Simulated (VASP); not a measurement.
Crystal: MoIr.

```
Mo Ir
1.0
     4.42900    0.00000    0.00000
     0.00000    2.75200    0.00000
     0.00000    0.00000    4.80400
Mo Ir
2 2
Cartesian
  1.1073 0.0000 0.8023
  3.3218 0.0000 4.0017
  1.1073 1.3760 3.2043
  3.3218 1.3760 1.5997
```

```yaml
Program: VASP 6.6.1
Task: relaxation of cell and atoms
Functional: LDA
Potentials_or_basis: VASP PAW LDA potentials, release 64 (Mo_sv, Ir)
Cutoff: 600 eV
k_mesh: 4 × 8 × 4
Occupations: gaussian, width 0.1 eV
Spin: no spin polarisation
```

At the start: pressure -6.6 GPa; volume 14.64 Å³/atom.

How do energy, volume and symmetry change on relaxing?

Over 8 steps the energy falls by 14.3 meV/atom and the volume is 14.37 Å³/atom (-1.8 %); space group Pmma (No. 51, to 0.05 Å).

Step by step:
```csv
step,energy change (eV),largest force (eV/Å),pressure (GPa),volume (Å³)
1,0.0000,0.6323,-6.65,58.55
2,0.2789,0.0677,29.36,53.56
3,-0.0353,0.5153,1.14,57.24
4,-0.0353,0.5108,1.34,57.20
5,-0.0567,0.0693,0.37,57.39
6,-0.0570,0.0311,0.23,57.41
7,-0.0569,0.0190,-0.74,57.56
8,-0.0572,0.0256,-0.24,57.48
```

Final structure:
```
Mo Ir
1.0
     4.39099    0.00000    0.00000
     0.00000    2.74066    0.00000
     0.00000    0.00000    4.77653
Mo Ir
2 2
Direct
  0.25000 0.00000 0.17193
  0.75000 0.00000 0.82807
  0.25000 0.50000 0.67445
  0.75000 0.50000 0.32555
```

Run time: the LDA cell relaxation behind this (4 atoms in its input) took 2.2 min on one MPI rank of Intel Xeon 6975P-C (Granite Rapids). The command was `mpirun -np 1 vasp_std > vasp.out`. The host was shared with other jobs.
